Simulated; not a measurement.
Straining Ti$_{2}$Pd

Computed with DFT PBE, scalar-relativistic, plane waves, PAW. (420 eV cutoff, 12×12×4 k-mesh, Gaussian smearing of 0.10 eV, no spin polarisation)

Starting point, cell and atoms relaxed:

```
CELL_PARAMETERS angstrom
3.12218 0.00000 0.00000
0.00000 3.12218 0.00000
0.00000 0.00000 9.97138
ATOMIC_POSITIONS crystal
Ti 0.00000 0.00000 0.33559
Ti 0.50000 0.50000 0.16441
Ti 0.50000 0.50000 0.83559
Ti 0.00000 0.00000 0.66441
Pd 0.00000 0.00000 0.00000
Pd 0.50000 0.50000 0.50000
```

Deformation: uniaxial strain along a, with the lengths of b and c and the atoms relaxed and the angles held, all within the symmetry that the strain leaves. Energies are extrapolated to zero smearing.

Problem. Give the structure at -1.0 %.

Solution.
```
CELL_PARAMETERS angstrom
3.09096 0.00000 0.00000
0.00000 3.12252 0.00000
0.00000 0.00000 10.04775
ATOMIC_POSITIONS crystal
Ti 0.00000 0.00000 0.33552
Ti 0.50000 0.50000 0.16448
Ti 0.50000 0.50000 0.83552
Ti 0.00000 0.00000 0.66448
Pd 0.00000 0.00000 0.00000
Pd 0.50000 0.50000 0.50000
```
Space group Immm (71), 0.5 meV/atom over the relaxed crystal.

Wall-clock times with 6 atoms in the input, where recorded: PBE single point, 18 s; PBE cell relaxation (2 runs), 2.5 to 3.1 min each. They ran on one thread (processor not recorded). This isn't a like-for-like benchmark. The program was a development build.
